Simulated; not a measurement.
Here is a calculation.

The input input.yaml:

```yaml
crystal:
  lattice:
    - [0.0, 2.7255, 2.7255]
    - [2.7255, 0.0, 2.7255]
    - [2.7255, 2.7255, 0.0]
  atoms:
    - { symbol: P, position: [0.75, 0.75, 0.75] }
    - { symbol: Al, position: [0.0, 0.0, 0.0] }
kpoints:
  mp_grid: { grid: [8, 8, 8] }
scf:
  occupations: { method: fermi_dirac, width: 0.05 }
hamiltonian:
  xc: pbe
  pseudopotentials: { kind: all_electron, lapw: { basis_error: 0.001 } }
output:
  forces: true
  stress: true
  eigenvalues: true
  populations: true
```

Potentials or basis: all-electron LAPW, scalar-relativistic.

Run with:

```sh
$ dft run input.yaml --threads 1 --pin off --max-ram 3072MiB --backend cpu --events-out ev --progress --plain --runs-dir out
```

Estimate the pressure.

2.7 GPa.

Predict the Loewdin charges.

P -0.31; Al +0.37 e.

Predict the band gap on the k mesh.

1.57 eV, indirect (least direct gap 3.34 eV).

**Experimental background.**

From a printed reference work, data compilation, for a bulk crystal of AlP at 4.2 K: band gap 2.505 eV (indirect).

A measured gap of AlP is 2.505 eV (indirect; 4.2 K; a printed reference work, data compilation); the calculated 1.57 eV misses it by -0.93 eV. The value is that of PBE on a finite k mesh, which can miss the band edges, without temperature or zero-point motion. Semilocal functionals fall short of measured gaps as a rule.

Timing: the PBE single point behind this (2 atoms in its input) needed 5 s of wall time on one thread of Arm Neoverse V2, with a peak memory of 0.22 GiB. The host was shared, and the program was a development build.
